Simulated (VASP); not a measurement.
NiHg:

```
Ni Hg
1.0
     2.98500    0.00000    0.00000
     0.00000    2.98500    0.00000
     0.00000    0.00000    3.14000
Ni Hg
1 1
Direct
  0.50000 0.50000 0.50000
  0.00000 0.00000 0.00000
```

* Program: VASP 6.6.1
* Task: relaxation of cell and atoms
* Functional: PBEsol
* Potentials or basis: VASP PAW PBE potentials, release 64 (Ni, Hg)
* Cutoff: 600 eV
* k mesh: 6 × 6 × 6
* Occupations: gaussian, width 0.1 eV
* Spin: no spin polarisation

At the start: pressure 10.8 GPa; volume 13.99 Å³/atom.

How do energy, volume and symmetry change on relaxing?

Over 7 steps the energy falls by 30.4 meV/atom and the volume is 14.85 Å³/atom (+6.2 %); space group Pm-3m (No. 221, to 0.05 Å).

The path:
```tsv
step	energy change (eV)	largest force (eV/Å)	pressure (GPa)	volume (Å³)
1	0.0000	0.0000	10.79	27.98
2	0.0102	0.0000	-8.09	31.97
3	-0.0561	0.0000	0.06	29.72
4	-0.0561	0.0000	-0.12	29.76
5	-0.0568	0.0000	0.03	29.76
6	-0.0588	0.0000	-0.07	29.74
7	-0.0608	0.0000	0.07	29.70
```

Final structure:
```yaml
crystal:
  lattice:
    - [3.09969, 0.00000, 0.00000]
    - [0.00000, 3.09969, 0.00000]
    - [0.00000, 0.00000, 3.09104]
  atoms:
    - { symbol: Ni, position: [0.50000, 0.50000, 0.50000] }
    - { symbol: Hg, position: [0.00000, 0.00000, 0.00000] }
```

Caveat: the PAW data sets were made with another functional, which shifts forces and pressure a little.

The PBEsol cell relaxation behind this (2 atoms in its input) took 76 s on one MPI rank of Intel Xeon Platinum 8488C (Sapphire Rapids). Launch command: `mpirun -np 1 vasp_std > vasp.out`. The host was shared with other jobs.
